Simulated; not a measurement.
# What DFT gives for Mg₃NF₃

```
Mg N F
1.0
     4.20806    0.00000    0.00000
     0.00000    4.20806    0.00000
     0.00000    0.00000    4.20806
Mg N F
3 1 3
Direct
  0.00000 0.50000 0.50000
  0.50000 0.00000 0.50000
  0.50000 0.50000 0.00000
  0.50000 0.50000 0.50000
  0.50000 0.00000 0.00000
  0.00000 0.50000 0.00000
  0.00000 0.00000 0.50000
```

The numbers come from plane-wave PAW DFT: PBE, no spin polarisation, 420 eV, 6×6×6 Γ-centred k points, fermi-dirac occupations (width 0.1144 eV). Nothing was relaxed.

Band edges: Within 0.7 eV of the edges, the states project mainly on N p (84 %) below the gap and on Mg s (61 %), N s (18 %) and F s (13 %) above it.
Electronic structure: The gap is 3.83 eV, direct at the points sampled. A semilocal functional usually gives too small a gap.
Formation energy: -2.53 eV an atom against the elements' usual phases (free molecules for gases, crystals otherwise, with no correction for O₂ or N₂), so it is bound against them; other compounds may still compete. Relaxing would lower it.
Stress: The pressure is 4.3 GPa (compression positive), so with the atoms held at these fractions the cell would first expand.
Contacts: Mg–N at 2.10 Å: least valence density 0.32 e/Å³ and ELF 0.12 there, a closed-shell (ionic or weak) contact. Mg–F at 2.10 Å: least valence density 0.21 e/Å³ and ELF 0.03 there, a closed-shell (ionic or weak) contact. These are pseudo-fields; inside the PAW spheres they differ from the all-electron ones.

Origin: a database entry at a rescaled volume.

Run time: the run behind this (7 atoms in its input) took 36 s of wall time on one thread (processor not recorded). The program was a development build.
